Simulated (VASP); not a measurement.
# EuS (Fm-3m) in VASP: single point with PBE

Aim: the single point of EuS with PBE.

Program: VASP 6.6.1. These are calculated values, not measurements. Logs are shortened: lines on timing, memory, paths and dates and some standing lists are left out, and cuts for length are marked.

**Experimental background.**

“Crystal-field mediated electronic transitions of EuS up to 35 GPa”, 2022, pmc:8786971 reports, for a powder of EuS at 300 K: band gap 1.72 eV (optical).

How close the calculation comes is told below.

### 1 The crystal as given

Symmetry: Fm-3m, No. 225, cubic system. Conventional cell: a = 5.957 Å, b = 5.957 Å, c = 5.957 Å, α = 90.00°, β = 90.00°, γ = 90.00°. Around Eu (site symmetry m-3m) lie 6 S at 2.98 Å. S (site symmetry m-3m) is surrounded by 6 Eu at 2.98 Å.

### 2 Single point, PBE, collinear spin, ferromagnetic start

The input, INCAR:

```
SYSTEM = EuS
PREC     = Accurate       ! precision mode
ENCUT    = 520            ! plane-wave cutoff, eV
EDIFF    = 1E-6           ! SCF threshold, eV
ISMEAR   = 0              ! smearing method
SIGMA    = 0.020999999999999998 ! smearing width, eV
LREAL    = .False.        ! projectors in reciprocal space
LASPH    = .True.         ! aspherical terms in the spheres
NELM     = 100            ! most SCF steps
ALGO     = Fast           ! electronic algorithm
ISIF     = 2              ! what is computed and relaxed
LWAVE    = .False.        ! write WAVECAR
LCHARG   = .False.        ! write CHGCAR
ISPIN    = 2              ! spin polarisation
MAGMOM   = 7 0            ! initial moments
LORBIT   = 11             ! projections on sites
LMAXMIX  = 6              ! l up to which the mixer works
GGA      = PE             ! functional
NBANDS   = 22             ! bands
```

The input, KPOINTS:

```
regular mesh
0
Gamma
  8 8 8
  0 0 0
```

The input, POSCAR:

```
EuS
1.0
    0.0000000000      2.9785000000      2.9785000000
    2.9785000000      0.0000000000      2.9785000000
    2.9785000000      2.9785000000      0.0000000000
Eu S
1 1
Direct
    0.0000000000      0.0000000000      0.0000000000
    0.5000000000      0.5000000000      0.5000000000
```

Potentials or basis: VASP PAW PBE potentials, release 64 (Eu, S).

Command:

```sh
> cat potpaw_PBE.64/Eu/POTCAR potpaw_PBE.64/S/POTCAR > POTCAR
> mpirun -np 1 vasp_std > vasp.out
```

OUTCAR:

```text
SYSTEM = EuS
   PREC = Accurate
   ENCUT = 520
   EDIFF = 1E-6
   ISMEAR = 0
   LREAL = .False.
   LASPH = .True.
   NELM = 100
   ISIF = 2
   ISPIN = 2
   LORBIT = 11
   GGA = PE

 ion  position               nearest neighbor table
   1  0.000  0.000  0.000-   2 2.98   2 2.98   2 2.98   2 2.98   2 2.98   2 2.98
   2  0.500  0.500  0.500-   1 2.98   1 2.98   1 2.98   1 2.98   1 2.98   1 2.98

  LATTYP: Found a face centered cubic cell.
 ALAT       =     5.9570000000

  Lattice vectors:

 A1 = (   0.0000000000,   2.9785000000,   2.9785000000)
 A2 = (   2.9785000000,   0.0000000000,   2.9785000000)
 A3 = (   2.9785000000,   2.9785000000,   0.0000000000)

Analysis of symmetry for initial positions (statically):
=====================================================================
 Subroutine PRICEL returns:
 Original cell was already a primitive cell.

 Routine SETGRP: Setting up the symmetry group for a
 face centered cubic supercell.

 Subroutine GETGRP returns: Found 48 space group operations
 (whereof 48 operations were pure point group operations)
 out of a pool of 48 trial point group operations.

The static configuration has the point symmetry O_h .

Analysis of symmetry for dynamics (positions and initial velocities):
=====================================================================
 Subroutine PRICEL returns:
 Original cell was already a primitive cell.

 Routine SETGRP: Setting up the symmetry group for a
 face centered cubic supercell.

 Subroutine GETGRP returns: Found 48 space group operations
 (whereof 48 operations were pure point group operations)
 out of a pool of 48 trial point group operations.

The dynamic configuration has the point symmetry O_h .

Analysis of structural, dynamic, and magnetic symmetry:
=====================================================================
 Subroutine PRICEL returns:
 Original cell was already a primitive cell.

 Routine SETGRP: Setting up the symmetry group for a
 face centered cubic supercell.

 Subroutine GETGRP returns: Found 48 space group operations
 (whereof 48 operations were pure point group operations)
 out of a pool of 48 trial point group operations.

The overall configuration has the point symmetry O_h .

 Subroutine INISYM returns: Found 48 space group operations
 (whereof 48 operations are pure point group operations),
 and found     1 'primitive' translations

----------------------------------------------------------------------------------------

                                     Primitive cell

  volume of cell :      52.8473

  direct lattice vectors                    reciprocal lattice vectors
     0.000000000  2.978500000  2.978500000    -0.167869733  0.167869733  0.167869733
     2.978500000  0.000000000  2.978500000     0.167869733 -0.167869733  0.167869733
     2.978500000  2.978500000  0.000000000     0.167869733  0.167869733 -0.167869733

  length of vectors
     4.212235096  4.212235096  4.212235096     0.290758907  0.290758907  0.290758907

  position of ions in fractional coordinates (direct lattice)
     0.000000000  0.000000000  0.000000000
     0.500000000  0.500000000  0.500000000

  ion indices of the primitive-cell ions
   primitive index   ion index
                 1           1
                 2           2

----------------------------------------------------------------------------------------

 KPOINTS: regular mesh

Automatic generation of k-mesh.
 Grid dimensions read from file:
 generate k-points for:    8    8    8

 Generating k-lattice:

  Cartesian coordinates                     Fractional coordinates (reciprocal lattice)
    -0.020983717  0.020983717  0.020983717     0.125000000  0.000000000  0.000000000
     0.020983717 -0.020983717  0.020983717     0.000000000  0.125000000  0.000000000
     0.020983717  0.020983717 -0.020983717     0.000000000  0.000000000  0.125000000

  Length of vectors
     0.036344863  0.036344863  0.036344863

  Shift w.r.t. Gamma in fractional coordinates (k-lattice)
     0.000000000  0.000000000  0.000000000

 Subroutine IBZKPT returns following result:
 ===========================================

 Found     29 irreducible k-points:

 Following reciprocal coordinates:
            Coordinates               Weight
  0.000000  0.000000  0.000000      1.000000
  0.125000  0.000000  0.000000      8.000000
  0.250000  0.000000  0.000000      8.000000
  0.375000  0.000000  0.000000      8.000000
  0.500000  0.000000  0.000000      4.000000
  0.125000  0.125000  0.000000      6.000000
[... 16 lines left out ...]
  0.500000  0.250000  0.125000     48.000000
 -0.375000  0.250000  0.125000     24.000000
 [... further k-points ...]
   k-points           NKPTS =     29   k-points in BZ     NKDIM =     29   number of bands    NBANDS=     22
   number of dos      NEDOS =    301   number of ions     NIONS =      2
   total plane-waves  NPLWV =  32768
   dimension x,y,z NGX =    32 NGY =   32 NGZ =   32
   dimension x,y,z NGXF=    64 NGYF=   64 NGZF=   64
   ions per type =               1   1
   NGX,Y,Z   is equivalent  to a cutoff of  12.63, 12.63, 12.63 a.u.
   NGXF,Y,Z  is equivalent  to a cutoff of  25.26, 25.26, 25.26 a.u.
 SYSTEM =  EuS
   PREC   = accura    normal or accurate (medium, high low for compatibility)
   ISTART =      0    job   : 0-new  1-cont  2-samecut
   ICHARG =      2    charge: 1-file 2-atom 10-const
   ISPIN  =      2    spin polarized calculation?
   LNONCOLLINEAR =      F non collinear calculations
   LSORBIT =      F    spin-orbit coupling
   LASPH  =      T    aspherical Exc in radial PAW
   ENCUT  =  520.0 eV  38.22 Ry    6.18 a.u.   7.83  7.83  7.83*2*pi/ulx,y,z
   NELM   =    100;   NELMIN=  2; NELMDL= -5     # of ELM steps
   EDIFF  = 0.1E-05   stopping-criterion for ELM
   LREAL  =      F    real-space projection
[... 7 lines left out ...]
   TEBEG  =    0.0;   TEEND  =   0.0 temperature during run
   PSTRESS=    0.0 pullay stress
   NELECT =      23.0000    total number of electrons
   NUPDOWN=      -1.0000    fix difference up-down
   EMIN   =  10.00;   EMAX   =-10.00  energy-range for DOS
   EFERMI =   0.00;   METHOD = LEGACY
   ISMEAR =     0;   SIGMA  =   0.02  broadening in eV -4-tet -1-fermi 0-gaus
   EFERMI_NEDOS =   21; number of points for ismear=-14 and -15
   IALGO  =     68    algorithm
   IMIX   =      4    mixing-type and parameters
     AMIX     =   0.40;   BMIX     =  1.00
     AMIX_MAG =   1.60;   BMIX_MAG =  1.00
  volume/ion in A,a.u.               =      26.42       178.32
  Fermi-wavevector in a.u.,A,eV,Ry     =   1.240633  2.344456 20.941667  1.539169
  Thomas-Fermi vector in A             =   2.375065
   LORBIT       =     11    0 simple, 1 ext, 2 COOP (PROOUT), +10 PAW based schemes
   GGA     = PE    functional components
   LHFCALC =     F    Hartree Fock is set to
   AEXX    =    0.0000 exact exchange contribution
   IVDW    =     0    specifies the selected vdW correction
   LEPSILON=     F    determine dielectric tensor
   LRPA    =     F    only Hartree local field effects (RPA)
 spin polarized calculation
 RMM-DIIS sequential band-by-band and
 Gauss-broadening in eV      SIGMA  =   0.02
  energy-cutoff  :      520.00
  volume of cell :       52.85
 maximum number of plane-waves:      1436
   NGX = 15   NGY = 15   NGZ = 15

 number of electron      23.0000004 magnetization       6.9882572

 Free energy of the ion-electron system (eV)
  ---------------------------------------------------
  ext. energy  EPLUGINS =         0.00000000
  ---------------------------------------------------
  free energy    TOTEN  =       -19.89739204 eV

  energy without entropy =      -19.89723702  energy(sigma->0) =      -19.89731453

 E-fermi :   4.2683     XC(G=0):  -9.6348

 val. band max:        4.2393192712   @ k =   0.1250   0.0000   0.0000
 cond. band min:       4.2764390622   @ k =   0.1250   0.1250   0.0000
 fundamental gap:      0.0371197910
 Fermi energy:         4.2682924574

 spin component 1

 k-point     1 :       0.0000    0.0000    0.0000
  band No.  band energies     occupation
      1     -37.2052      1.00000
      2     -15.9204      1.00000
      3     -15.9204      1.00000
      4     -15.9204      1.00000
      5      -9.1819      1.00000
      6       1.5232      1.00000
[... 14 lines left out ...]
     21       6.2347      0.00000
     22      11.6532      0.00000
[... 552 lines left out ...]
  band No.  band energies     occupation
      1     -37.1902      1.00000
      2     -16.1882      1.00000
      3     -16.0154      1.00000
      4     -15.9708      1.00000
      5      -8.4782      1.00000
      6      -0.5664      1.00000
[... 14 lines left out ...]
     21      10.4555      0.00000
     22      11.7046      0.00000

 [... further k-points ...]

 spin component 2

 k-point     1 :       0.0000    0.0000    0.0000
  band No.  band energies     occupation
      1     -34.1193      1.00000
      2     -13.6603      1.00000
      3     -13.6603      1.00000
      4     -13.6603      1.00000
      5      -9.1774      1.00000
      6       1.6704      1.00000
[... 14 lines left out ...]
     21       9.0537      0.00000
     22      12.8390      0.00000
[... 552 lines left out ...]
  band No.  band energies     occupation
      1     -34.0984      1.00000
      2     -14.0648      1.00000
      3     -13.7862      1.00000
      4     -13.7260      1.00000
      5      -8.4146      1.00000
      6      -0.3235      1.00000
[... 14 lines left out ...]
     21      11.5191      0.00000
     22      12.3156      0.00000

 [... further k-points ...]

------------------------ aborting loop because EDIFF is reached ----------------------------------------

  FORCE on cell =-STRESS in cart. coord.  units (eV):
  Direction    XX          YY          ZZ          XY          YZ          ZX
  --------------------------------------------------------------------------------------
  -------------------------------------------------------------------------------------
  Total       -0.9198462     -0.9198462     -0.9198462      0.0000000      0.0000000      0.0000000
  in kB      -27.8870762    -27.8870762    -27.8870762      0.0000000      0.0000000      0.0000000
  external PRESSURE =     -27.8870762 kB  Pullay stress =       0.0000000 kB

 VOLUME and BASIS-vectors are now :
 -----------------------------------------------------------------------------
  energy-cutoff  :      520.00
  volume of cell :       52.85
      direct lattice vectors                 reciprocal lattice vectors
     0.000000000  2.978500000  2.978500000    -0.167869733  0.167869733  0.167869733
     2.978500000  0.000000000  2.978500000     0.167869733 -0.167869733  0.167869733
     2.978500000  2.978500000  0.000000000     0.167869733  0.167869733 -0.167869733

 POSITION                                       TOTAL-FORCE (eV/Angst)
 -----------------------------------------------------------------------------------
      0.00000      0.00000      0.00000        -0.000000     -0.000000     -0.000000
      2.97850      2.97850      2.97850         0.000000      0.000000      0.000000
 -----------------------------------------------------------------------------------
    total drift:                                0.000000     -0.000000     -0.000000

  FREE ENERGIE OF THE ION-ELECTRON SYSTEM (eV)
  ---------------------------------------------------
  free  energy   TOTEN  =       -19.8973920399 eV

  energy  without entropy=      -19.8972370230  energy(sigma->0) =      -19.89731453

 total charge

# of ion       s       p       d       f       tot
--------------------------------------------------
    1        2.027   5.757   0.304   6.658  14.747
    2        1.316   2.430   0.000   0.000   3.746
--------------------------------------------------
tot          3.343   8.188   0.304   6.658  18.493

 magnetization (x)

# of ion       s       p       d       f       tot
--------------------------------------------------
    1       -0.015  -0.114   0.093   6.628   6.592
    2       -0.007  -0.066   0.000   0.000  -0.073
--------------------------------------------------
tot         -0.022  -0.180   0.093   6.628   6.519
```

Run time: 3.4 min. Hardware: 1 thread of AMD EPYC 7R13 (Zen 3), shared host; peak memory 0.22 GiB.

Results:

```yaml
Free_energy: -19.8974 eV
Pressure: -2.8 GPa
Band_gap_on_the_k_mesh: none (metal or under the smearing width)
Net_moment: 6.99 μB per cell
Site_moments: Eu +6.59; S -0.07 μB
Valence_electrons_inside_the_program's_atomic_spheres: Eu 14.75; S 3.75
```

Caveat: spin-orbit coupling is left out, which moves the levels of the heavy elements; a cell with one magnetic atom can't hold antiferromagnetic order, which such compounds often take; without U or exact exchange the f levels are misplaced, which can close gaps and shift moments and volumes.

### 3 How close it comes

Step 2. Measured gap of EuS: 1.72 eV (optical; 300 K; powder; “Crystal-field mediated electronic transitions of EuS up to 35 GPa”, 2022, pmc:8786971). This calculation gives 0.00 eV (-1.72 eV). So large a miss can be the level of theory's own, or it may mean another phase, state or a wrong row. Spin-orbit coupling on Eu is left out. The value is that of PBE on a finite k mesh, which can miss the band edges, without temperature or zero-point motion. Semilocal functionals fall short of measured gaps as a rule. The run's magnetic order (collinear spin, ferromagnetic start) needn't be the measured crystal's.
